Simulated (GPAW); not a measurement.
# SrFeO3 (Pm-3m) in GPAW: settings compared, part 2 of 3

GPAW 26.7.0.

## (3) Relaxation of cell and atoms, PBE, collinear spin, ferromagnetic start, target pressure 20 GPa, at which the enthalpy is minimised

Input file run.py:

```python
from ase.filters import FrechetCellFilter
from ase.io import read, write
from ase.optimize import BFGS
from ase.units import GPa
from gpaw import GPAW, PW

atoms = read('SrFeO3.xyz')
atoms.set_initial_magnetic_moments([0.0, 3.0, 0.0, 0.0, 0.0])

calc = GPAW(mode=PW(800),
            xc='PBE',
            kpts={'size': (5, 5, 5), 'gamma': True},
            occupations={'name': 'fermi-dirac', 'width': 0.05},
            nbands=33,
            convergence={'density': 1e-05, 'forces': 0.0001},
            maxiter=150,
            txt='gpaw.txt')
atoms.calc = calc
opt = BFGS(FrechetCellFilter(atoms, scalar_pressure=20 * GPa), trajectory='relax.traj', logfile='-')
done = opt.run(fmax=0.02, steps=60)
calc.write('gs.gpw')
write('result.traj', atoms)
print('Converged:', done)
print('Cell:', atoms.cell.cellpar().round(4))
print('Volume:', round(atoms.get_volume(), 4))
print(atoms.get_scaled_positions().round(5))
```

Input file SrFeO3.xyz:

```xyz
5
Lattice="3.8288137933 0.0000000000 0.0000000000 0.0000000000 3.8288137933 0.0000000000 0.0000000000 0.0000000000 3.8288137933" Properties=species:S:1:pos:R:3 pbc="T T T"
Sr     0.0000000000      0.0000000000      0.0000000000
Fe     1.9144068966      1.9144068966      1.9144068966
O      1.9144068966      1.9144068966      0.0000000000
O      1.9144068966      0.0000000000      1.9144068966
O      0.0000000000      1.9144068966      1.9144068966
```

Potentials or basis: GPAW PAW data sets (gpaw-data 1.2.1), pw.

Run with:

```sh
> OMP_NUM_THREADS=1 python run.py
```

Run time: 2.1 min. Hardware: 1 thread of Arm Neoverse V2, shared host; peak memory 0.29 GiB.

The run converged. Its results:

- Free energy: -35.8414 eV
- Relaxed volume: 10.33 Å³/atom
- Relaxed cell: a = 3.724 Å, b = 3.724 Å, c = 3.724 Å, α = 90.00°, β = 90.00°, γ = 90.00°
- Space group after relaxing (to 0.05 Å): Pm-3m (No. 221)
- Energy change on relaxing (the enthalpy is what falls): +59.7 meV/atom
- Ionic steps: 4
- Pressure after relaxing: 19.8 GPa
- Band gap on the k mesh: none (metal or under the smearing width)
- Net moment: 3.09 μB per cell
- Site moments: Sr +0.01; Fe +2.55; O +0.10 μB

The path:
```tsv
step	energy change (eV)	largest force (eV/Å)	pressure (GPa)	volume (Å³)
1	0.0000	0.0000	2.37	56.13
2	0.0129	0.0000	4.24	55.54
3	0.3579	0.0000	22.05	51.21
4	0.2987	0.0000	19.83	51.66
```

Final structure:
```yaml
crystal:
  lattice:
    - [3.72434, 0.00000, 0.00000]
    - [0.00000, 3.72434, 0.00000]
    - [0.00000, 0.00000, 3.72434]
  atoms:
    - { symbol: Sr, position: [0.00000, 0.00000, 0.00000] }
    - { symbol: Fe, position: [0.50000, 0.50000, 0.50000] }
    - { symbol: O, position: [0.50000, 0.50000, 0.00000] }
    - { symbol: O, position: [0.50000, 0.00000, 0.50000] }
    - { symbol: O, position: [0.00000, 0.50000, 0.50000] }
```

Levels at points of the mesh, in eV from the Fermi level:
Spin up:
| k point | band 18 | band 19 | band 20 | band 21 | band 22 | band 23 |
| --- | --- | --- | --- | --- | --- | --- |
| (0.00, 0.00, 0.00) | -1.93 | -1.47 | -1.47 | -1.47 | 4.92 | 4.92 |
Spin down:
| k point | band 13 | band 14 | band 15 | band 16 | band 17 | band 18 | band 19 | band 20 |
| --- | --- | --- | --- | --- | --- | --- | --- | --- |
| (0.00, 0.00, 0.00) | -2.09 | -1.26 | -1.26 | -1.26 | -1.01 | -1.01 | -1.01 | 0.41 |

Caveat: each step starts from the last one's moments, so a moment once lost doesn't come back; the real-space grid changes only in steps as the cell moves; a cell with one magnetic atom can't hold antiferromagnetic order, which such compounds often take; semilocal functionals often make such compounds metallic where correlation or magnetic order opens a gap, which also shifts bond lengths. With open d or f shells a metallic result of PBE can be an artefact of self-interaction; +U or a hybrid may open a gap.

## (4) Relaxation of cell and atoms, PBE, collinear spin, ferromagnetic start, target pressure 30 GPa, at which the enthalpy is minimised

Edit run.py of step 3 so:

```diff
@@ -1,3 +1,4 @@
+from ase import Atoms
 from ase.filters import FrechetCellFilter
-from ase.io import read, write
+from ase.io import write
 from ase.optimize import BFGS
@@ -6,3 +7,12 @@
 
-atoms = read('SrFeO3.xyz')
+atoms = Atoms(['Sr', 'Fe', 'O', 'O', 'O'],
+              cell=[[3.8288137933, 0.0, 0.0],
+                    [0.0, 3.8288137933, 0.0],
+                    [0.0, 0.0, 3.8288137933]],
+              scaled_positions=[[0.0, 0.0, 0.0],
+                                [0.5, 0.5, 0.5],
+                                [0.5, 0.5, 0.0],
+                                [0.5, 0.0, 0.5],
+                                [0.0, 0.5, 0.5]],
+              pbc=True)
 atoms.set_initial_magnetic_moments([0.0, 3.0, 0.0, 0.0, 0.0])
@@ -18,3 +28,3 @@
 atoms.calc = calc
-opt = BFGS(FrechetCellFilter(atoms, scalar_pressure=20 * GPa), trajectory='relax.traj', logfile='-')
+opt = BFGS(FrechetCellFilter(atoms, scalar_pressure=30 * GPa), trajectory='relax.traj', logfile='-')
 done = opt.run(fmax=0.02, steps=60)
```

Potentials or basis: GPAW PAW data sets (gpaw-data 1.2.1), pw.

Run with:

```sh
> OMP_NUM_THREADS=1 python run.py
```

gpaw.txt:

```text
__  _  _
 | _ |_)|_||  |
 |__||  | ||/\| - 26.7.0

Input parameters:
  mode=PW(ecut=800.0),
  convergence={'density': 1e-05, 'forces': 0.0001},
  kpts=MonkhorstPack(size=(5, 5, 5), gamma=True),
  maxiter=150,
  nbands=33,
  occupations=Occupations(name='fermi-dirac', width=0.05),
  xc=XC(name='PBE')

Diagonalizing LCAO Hamiltonian
Converting LCAO to pw mode
   .--------.
  /|        |
 * |        |
 | |        |
 |O|   Fe   |
 | .-O------.
 |/    O   /
 Sr-------*

Atoms  # Å, Bohr magnetons
|   | symbol |        x |        y |        z |    initial magnetic moments |
|---|--------|----------|----------|----------|-----------------------------|
| 0 |     Sr | 0.000000 | 0.000000 | 0.000000 | ( 0.0000,  0.0000,  0.0000) |
| 1 |     Fe | 1.914407 | 1.914407 | 1.914407 | ( 0.0000,  0.0000,  3.0000) |
| 2 |      O | 1.914407 | 1.914407 | 0.000000 | ( 0.0000,  0.0000,  0.0000) |
| 3 |      O | 1.914407 | 0.000000 | 1.914407 | ( 0.0000,  0.0000,  0.0000) |
| 4 |      O | 0.000000 | 1.914407 | 1.914407 | ( 0.0000,  0.0000,  0.0000) |

Unit cell  # Å
| periodic |        x |        y |        z |  lengths |    angles |
|----------|----------|----------|----------|----------|-----------|
|      yes | 3.828814 | 0.000000 | 0.000000 | 3.828814 | 90.000000 |
|      yes | 0.000000 | 3.828814 | 0.000000 | 3.828814 | 90.000000 |
|      yes | 0.000000 | 0.000000 | 3.828814 | 3.828814 | 90.000000 |

Number of symmetries: 48
Symmetry operations  # r_c * U_cc + t_c -> r_c
|    | kind |            matrix            |
|----|------|------------------------------|
|  0 |  E   |  1, 0, 0,  0, 1, 0,  0, 0, 1 |
|  1 |  σ   |  1, 0, 0,  0, 1, 0,  0, 0,-1 |
|  2 |  σ   |  1, 0, 0,  0, 0, 1,  0, 1, 0 |
|  3 |  C4  |  1, 0, 0,  0, 0, 1,  0,-1, 0 |
|  4 |  C4  |  1, 0, 0,  0, 0,-1,  0, 1, 0 |
|  5 |  σ   |  1, 0, 0,  0, 0,-1,  0,-1, 0 |
|  6 |  σ   |  1, 0, 0,  0,-1, 0,  0, 0, 1 |
|  7 |  C2  |  1, 0, 0,  0,-1, 0,  0, 0,-1 |
|  8 |  σ   |  0, 1, 0,  1, 0, 0,  0, 0, 1 |
|  9 |  C2  |  0, 1, 0,  1, 0, 0,  0, 0,-1 |
| 10 |  C3  |  0, 1, 0,  0, 0, 1,  1, 0, 0 |
| 11 |  S6  |  0, 1, 0,  0, 0, 1, -1, 0, 0 |
| 12 |  S6  |  0, 1, 0,  0, 0,-1,  1, 0, 0 |
| 13 |  C3  |  0, 1, 0,  0, 0,-1, -1, 0, 0 |
[... 271 lines left out ...]
Forces  # eV/Ang
|        x |        y |        z |
|----------|----------|----------|
| -0.00000 | -0.00000 | -0.00000 |  # Sr   0
|  0.00000 |  0.00000 | -0.00000 |  # Fe   1
|  0.00000 |  0.00000 |  0.00000 |  # O    2
|  0.00000 |  0.00000 |  0.00000 |  # O    3
|  0.00000 |  0.00000 |  0.00000 |  # O    4

Interpolating wave functions to new cell
   .--------.
  /|        |
 * |        |
 |O|   Fe   |
 | |  O     |
 | .--------.
 |/    O   /
 Sr-------*

Atoms  # Å, Bohr magnetons
|   | symbol |         x |         y |         z |    initial magnetic moments |
|---|--------|-----------|-----------|-----------|-----------------------------|
| 0 |     Sr | -0.000000 | -0.000000 | -0.000000 | ( 0.0000,  0.0000,  0.0094) |
| 1 |     Fe |  1.903848 |  1.903848 |  1.903848 | ( 0.0000,  0.0000,  2.6160) |
| 2 |      O |  1.903848 |  1.903848 |  0.000000 | ( 0.0000,  0.0000,  0.0843) |
| 3 |      O |  1.903848 |  0.000000 |  1.903848 | ( 0.0000,  0.0000,  0.0843) |
| 4 |      O |  0.000000 |  1.903848 |  1.903848 | ( 0.0000,  0.0000,  0.0843) |

Unit cell  # Å
| periodic |        x |        y |        z |  lengths |    angles |
|----------|----------|----------|----------|----------|-----------|
|      yes | 3.807695 | 0.000000 | 0.000000 | 3.807695 | 90.000000 |
|      yes | 0.000000 | 3.807695 | 0.000000 | 3.807695 | 90.000000 |
|      yes | 0.000000 | 0.000000 | 3.807695 | 3.807695 | 90.000000 |

Number of symmetries: 48
Symmetry operations  # r_c * U_cc + t_c -> r_c
|    | kind |            matrix            |
|----|------|------------------------------|
|  0 |  E   |  1, 0, 0,  0, 1, 0,  0, 0, 1 |
|  1 |  σ   |  1, 0, 0,  0, 1, 0,  0, 0,-1 |
|  2 |  σ   |  1, 0, 0,  0, 0, 1,  0, 1, 0 |
|  3 |  C4  |  1, 0, 0,  0, 0, 1,  0,-1, 0 |
|  4 |  C4  |  1, 0, 0,  0, 0,-1,  0, 1, 0 |
|  5 |  σ   |  1, 0, 0,  0, 0,-1,  0,-1, 0 |
|  6 |  σ   |  1, 0, 0,  0,-1, 0,  0, 0, 1 |
|  7 |  C2  |  1, 0, 0,  0,-1, 0,  0, 0,-1 |
|  8 |  σ   |  0, 1, 0,  1, 0, 0,  0, 0, 1 |
|  9 |  C2  |  0, 1, 0,  1, 0, 0,  0, 0,-1 |
| 10 |  C3  |  0, 1, 0,  0, 0, 1,  1, 0, 0 |
| 11 |  S6  |  0, 1, 0,  0, 0, 1, -1, 0, 0 |
| 12 |  S6  |  0, 1, 0,  0, 0,-1,  1, 0, 0 |
| 13 |  C3  |  0, 1, 0,  0, 0,-1, -1, 0, 0 |
[... 269 lines left out ...]
Forces  # eV/Ang
|        x |        y |        z |
|----------|----------|----------|
| -0.00000 |  0.00000 |  0.00000 |  # Sr   0
| -0.00000 | -0.00000 | -0.00000 |  # Fe   1
|  0.00000 |  0.00000 |  0.00000 |  # O    2
|  0.00000 |  0.00000 |  0.00000 |  # O    3
|  0.00000 | -0.00000 | -0.00000 |  # O    4

Interpolating wave functions to new cell

        O    Fe
            O
             O
       Sr

Atoms  # Å, Bohr magnetons
|   | symbol |         x |         y |        z |    initial magnetic moments |
|---|--------|-----------|-----------|----------|-----------------------------|
| 0 |     Sr | -0.000000 | -0.000000 | 0.000000 | ( 0.0000,  0.0000,  0.0099) |
| 1 |     Fe |  1.829820 |  1.829820 | 1.829820 | ( 0.0000,  0.0000,  2.6007) |
| 2 |      O |  1.829820 |  1.829820 | 0.000000 | ( 0.0000,  0.0000,  0.0864) |
| 3 |      O |  1.829820 | -0.000000 | 1.829820 | ( 0.0000,  0.0000,  0.0864) |
| 4 |      O |  0.000000 |  1.829820 | 1.829820 | ( 0.0000,  0.0000,  0.0864) |

Unit cell  # Å
| periodic |         x |         y |         z |  lengths |    angles |
|----------|-----------|-----------|-----------|----------|-----------|
|      yes |  3.659640 | -0.000000 |  0.000000 | 3.659640 | 90.000000 |
|      yes | -0.000000 |  3.659640 | -0.000000 | 3.659640 | 90.000000 |
|      yes |  0.000000 | -0.000000 |  3.659640 | 3.659640 | 90.000000 |

Number of symmetries: 48
Symmetry operations  # r_c * U_cc + t_c -> r_c
|    | kind |            matrix            |
|----|------|------------------------------|
|  0 |  E   |  1, 0, 0,  0, 1, 0,  0, 0, 1 |
|  1 |  σ   |  1, 0, 0,  0, 1, 0,  0, 0,-1 |
|  2 |  σ   |  1, 0, 0,  0, 0, 1,  0, 1, 0 |
|  3 |  C4  |  1, 0, 0,  0, 0, 1,  0,-1, 0 |
|  4 |  C4  |  1, 0, 0,  0, 0,-1,  0, 1, 0 |
|  5 |  σ   |  1, 0, 0,  0, 0,-1,  0,-1, 0 |
|  6 |  σ   |  1, 0, 0,  0,-1, 0,  0, 0, 1 |
|  7 |  C2  |  1, 0, 0,  0,-1, 0,  0, 0,-1 |
|  8 |  σ   |  0, 1, 0,  1, 0, 0,  0, 0, 1 |
|  9 |  C2  |  0, 1, 0,  1, 0, 0,  0, 0,-1 |
| 10 |  C3  |  0, 1, 0,  0, 0, 1,  1, 0, 0 |
| 11 |  S6  |  0, 1, 0,  0, 0, 1, -1, 0, 0 |
| 12 |  S6  |  0, 1, 0,  0, 0,-1,  1, 0, 0 |
| 13 |  C3  |  0, 1, 0,  0, 0,-1, -1, 0, 0 |
[... 264 lines left out ...]
Stress tensor  # eV/Ang^3
|         x |         y |         z |
|-----------|-----------|-----------|
| -0.213471 |  0.000000 |  0.000000 |
|  0.000000 | -0.213471 |  0.000000 |
|  0.000000 |  0.000000 | -0.213471 |

Forces  # eV/Ang
|       x |       y |       z |
|---------|---------|---------|
| 0.00000 | 0.00000 | 0.00000 |  # Sr   0
| 0.00000 | 0.00000 | 0.00000 |  # Fe   1
| 0.00000 | 0.00000 | 0.00000 |  # O    2
| 0.00000 | 0.00000 | 0.00000 |  # O    3
| 0.00000 | 0.00000 | 0.00000 |  # O    4

Interpolating wave functions to new cell

        O    Fe
            O
             O
       Sr

Atoms  # Å, Bohr magnetons
|   | symbol |         x |         y |        z |    initial magnetic moments |
|---|--------|-----------|-----------|----------|-----------------------------|
| 0 |     Sr | -0.000000 | -0.000000 | 0.000000 | ( 0.0000,  0.0000,  0.0144) |
| 1 |     Fe |  1.839383 |  1.839383 | 1.839383 | ( 0.0000,  0.0000,  2.4809) |
| 2 |      O |  1.839383 |  1.839383 | 0.000000 | ( 0.0000,  0.0000,  0.0993) |
| 3 |      O |  1.839383 |  0.000000 | 1.839383 | ( 0.0000,  0.0000,  0.0993) |
| 4 |      O |  0.000000 |  1.839383 | 1.839383 | ( 0.0000,  0.0000,  0.0993) |

Unit cell  # Å
| periodic |         x |        y |        z |  lengths |    angles |
|----------|-----------|----------|----------|----------|-----------|
|      yes |  3.678766 | 0.000000 | 0.000000 | 3.678766 | 90.000000 |
|      yes | -0.000000 | 3.678766 | 0.000000 | 3.678766 | 90.000000 |
|      yes |  0.000000 | 0.000000 | 3.678766 | 3.678766 | 90.000000 |

Number of symmetries: 48
Symmetry operations  # r_c * U_cc + t_c -> r_c
|    | kind |            matrix            |
|----|------|------------------------------|
|  0 |  E   |  1, 0, 0,  0, 1, 0,  0, 0, 1 |
|  1 |  σ   |  1, 0, 0,  0, 1, 0,  0, 0,-1 |
|  2 |  σ   |  1, 0, 0,  0, 0, 1,  0, 1, 0 |
|  3 |  C4  |  1, 0, 0,  0, 0, 1,  0,-1, 0 |
|  4 |  C4  |  1, 0, 0,  0, 0,-1,  0, 1, 0 |
|  5 |  σ   |  1, 0, 0,  0, 0,-1,  0,-1, 0 |
|  6 |  σ   |  1, 0, 0,  0,-1, 0,  0, 0, 1 |
|  7 |  C2  |  1, 0, 0,  0,-1, 0,  0, 0,-1 |
|  8 |  σ   |  0, 1, 0,  1, 0, 0,  0, 0, 1 |
|  9 |  C2  |  0, 1, 0,  1, 0, 0,  0, 0,-1 |
| 10 |  C3  |  0, 1, 0,  0, 0, 1,  1, 0, 0 |
| 11 |  S6  |  0, 1, 0,  0, 0, 1, -1, 0, 0 |
| 12 |  S6  |  0, 1, 0,  0, 0,-1,  1, 0, 0 |
| 13 |  C3  |  0, 1, 0,  0, 0,-1, -1, 0, 0 |
[... 261 lines left out ...]
Stress tensor  # eV/Ang^3
|         x |         y |         z |
|-----------|-----------|-----------|
| -0.185416 | -0.000000 |  0.000000 |
| -0.000000 | -0.185416 |  0.000000 |
|  0.000000 |  0.000000 | -0.185416 |

Forces  # eV/Ang
|        x |        y |       z |
|----------|----------|---------|
|  0.00000 |  0.00000 | 0.00000 |  # Sr   0
| -0.00000 |  0.00000 | 0.00000 |  # Fe   1
| -0.00000 | -0.00000 | 0.00000 |  # O    2
|  0.00000 | -0.00000 | 0.00000 |  # O    3
|  0.00000 |  0.00000 | 0.00000 |  # O    4

# Writing to gs.gpw (mode='')
```

Run time: 2.2 min. Hardware: 1 thread of Arm Neoverse V2, shared host; peak memory 0.25 GiB.

Results:

```yaml
Free_energy: -35.5496 eV
Relaxed_volume: 9.96 Å³/atom
Relaxed_cell: a = 3.679 Å, b = 3.679 Å, c = 3.679 Å, α = 90.00°, β = 90.00°, γ = 90.00°
Space_group_after_relaxing_to_0.05_Å: Pm-3m (No. 221)
Energy_change_on_relaxing_the_enthalpy_is_what_falls: +118.2 meV/atom
Ionic_steps: 4
Pressure_after_relaxing: 29.7 GPa
Band_gap_on_the_k_mesh: none (metal or under the smearing width)
Net_moment: 3.06 μB per cell
Site_moments: Sr +0.01; Fe +2.51; O +0.10 μB
```

The path:
| step | energy change (eV) | largest force (eV/Å) | pressure (GPa) | volume (Å³) |
| --- | --- | --- | --- | --- |
| 1 | 0.0000 | 0.0000 | 2.37 | 56.13 |
| 2 | 0.0234 | 0.0000 | 5.35 | 55.21 |
| 3 | 0.7463 | 0.0000 | 34.20 | 49.01 |
| 4 | 0.5908 | 0.0000 | 29.71 | 49.79 |

Final structure:
```
Sr Fe O
1.0
     3.67877    0.00000    0.00000
     0.00000    3.67877    0.00000
     0.00000    0.00000    3.67877
Sr Fe O
1 1 3
Direct
  0.00000 0.00000 0.00000
  0.50000 0.50000 0.50000
  0.50000 0.50000 0.00000
  0.50000 0.00000 0.50000
  0.00000 0.50000 0.50000
```

Caveat: each step starts from the last one's moments, so a moment once lost doesn't come back; the real-space grid changes only in steps as the cell moves; a cell with one magnetic atom can't hold antiferromagnetic order, which such compounds often take; semilocal functionals often make such compounds metallic where correlation or magnetic order opens a gap, which also shifts bond lengths. With open d or f shells a metallic result of PBE can be an artefact of self-interaction; +U or a hybrid may open a gap.

(Continued in part 3 of 3.)
